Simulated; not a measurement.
## CdHgTe2: single point with PBE

CdHgTe2:

```
Hg Te Cd
1.0
     2.32363    1.34155    7.58335
    -2.32363    1.34155    7.58335
     0.00000   -2.68310    7.58335
Hg Te Cd
1 2 1
Direct
  0.50001 0.50001 0.50001
  0.62535 0.62535 0.62535
  0.12482 0.12482 0.12482
  0.99983 0.99983 0.99983
```

The cell comes from a database or a generator and needn't be the stable form of this composition.

```json
{
  "Program": "unnamed code",
  "Task": "single point",
  "Functional": "PBE",
  "Potentials or basis": "built-in PAW",
  "Cutoff": "420 eV (not typed: the program's choice for these potentials)",
  "k mesh": "7 × 7 × 7",
  "Occupations": "fermi-dirac, width 0.05 eV",
  "Spin": "no spin polarisation"
}
```

```yaml
Pressure: 1.1 GPa
Largest_force: 0.022 eV/Å
Band_gap_on_the_k_mesh: none (metal or under the smearing width)
```

Forces in eV/Å, atoms in the order of the input:
```
Hg   0.000  0.000  0.001
Te   0.000  0.000  0.022
Te   0.000  0.000 -0.017
Cd   0.000  0.000 -0.006
```

Levels at points of the mesh, in eV from the Fermi level:
| k point | band 33 | band 34 | band 35 | band 36 | band 37 | band 38 | band 39 | band 40 |
| --- | --- | --- | --- | --- | --- | --- | --- | --- |
| (0.00, 0.00, 0.00) | -0.93 | -0.29 | -0.09 | -0.07 | -0.07 | 1.27 | 4.39 | 4.39 |

It took 13 s on 2 threads of Intel(R) Xeon(R) CPU @ 2.60GHz (Ice Lake) (shared host), peak memory 0.59 GiB.

Spin-orbit coupling is left out, which matters for the levels of Hg, Te.
